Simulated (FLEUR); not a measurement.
# TiNi in FLEUR: convergence with lmax

The system is TiNi.

```
CELL_PARAMETERS angstrom
2.98807 0.00000 0.00000
0.00000 2.98807 0.00000
0.00000 0.00000 2.98807
ATOMIC_POSITIONS crystal
Ni 0.00000 0.00000 0.00000
Ti 0.50000 0.50000 0.50000
```

The cell comes from a database or a generator and needn't be the stable form of this composition.

| Quantity | Value |
| --- | --- |
| Program | FLEUR MaX-R8.1 (later development tree) |
| Task | convergence study |
| Functional | PBEsol |
| Potentials or basis | all-electron |
| Basis | FLAPW |
| Kmax | 4.38 1/bohr |
| k mesh | 7 × 7 × 7 |
| Occupations | fermi-dirac, width 0.05 eV |
| Spin | collinear spin, ferromagnetic start |
| Starting moments | [1.0, 1.001] μB |

These are the settings of the first run; the series varies lmax, with any setting tied to it.

Hardware: 1 thread of Arm Neoverse V2 (shared host).

**Question.** The values tried are 4, 5, 6, 7, 8, 10, 12, loosest first. From which on does the energy stay within 1 meV/atom of the tightest run that finished?

**Answer.** From 8 on.

```
lmax  energy less the tightest run, at zero smearing (meV/atom)  SCF cycles  CPU time (s)  peak memory (GiB)
   4                                                    -165.73          38            63               0.05
   5                                                      -5.15          40            71               0.05
   6                                                       3.51          41            84               0.05
   7                                                       2.70          41            91               0.06
   8                                                       0.70          42           110               0.06
  10                                                      -0.03          43           150               0.07
  12                                                       0.00          43           210               0.09
```

The tightest run that finished is the yardstick and may itself not be fully converged.
